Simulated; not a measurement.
Set up this calculation, as the native input.

- Task: elastic constants
- Functional: PBEsol
- Potentials or basis: built-in PAW
- Cutoff: 420 eV (not typed: the program's choice for these potentials)
- k mesh: 8 × 8 × 6
- Occupations: fermi-dirac, width 0.05 eV
- Spin: no spin polarisation
- Atoms under strain: clamped

Crystal: TiNb.

```
Nb Ti
1.0
     1.64100   -2.31805    0.00000
     1.64100    2.31805    0.00000
     0.00000    0.00000    4.64595
Nb Ti
1 1
Direct
  0.00000 0.00000 0.00000
  0.50000 0.50000 0.50000
```

The cell comes from a database or a generator and needn't be the stable form of this composition.

One way to write it, as run:

input.yaml

```yaml
crystal:
  lattice:
    - [1.64100443, -2.31804545, 0.0]
    - [1.64100443, 2.31804545, 0.0]
    - [0.0, 0.0, 4.64594597]
  atoms:
    - { symbol: Nb, position: [0.0, 0.0, 0.0] }
    - { symbol: Ti, position: [0.5, 0.5, 0.5] }
hamiltonian:
  xc: pbesol
  pseudopotentials: { kind: paw }
kpoints:
  mp_grid: { grid: [8, 8, 6] }
scf:
  occupations: { method: fermi_dirac, width: 0.05 }
output:
  forces: true
  stress: true
elastic:
  mode: clamped_ion
  stencil: two_point
```

Potentials or basis: built-in PAW.

The run is started by

```sh
$ dft run input.yaml --threads 2 --pin off --max-ram 5632MiB --backend cpu --events-out ev --progress --plain --runs-dir out
```

It gave:

```yaml
Pressure: -5.8 GPa
Band_gap_on_the_k_mesh: none (metal or under the smearing width)
Voigt_bulk_modulus: 128 GPa
```

Caveat: the cell is more than 3 GPa from zero pressure, which shifts response properties; elastic constants of metals need much finer meshes, so these are rough; the PAW data sets come from PBE, with cores solved anew for the run's functional, which leaves a small shift of forces and pressure.

It took 19 s on 2 threads of Intel(R) Xeon(R) Platinum 8375C CPU @ 2.90GHz (Ice Lake), with other jobs on the host, peak memory 0.46 GiB.
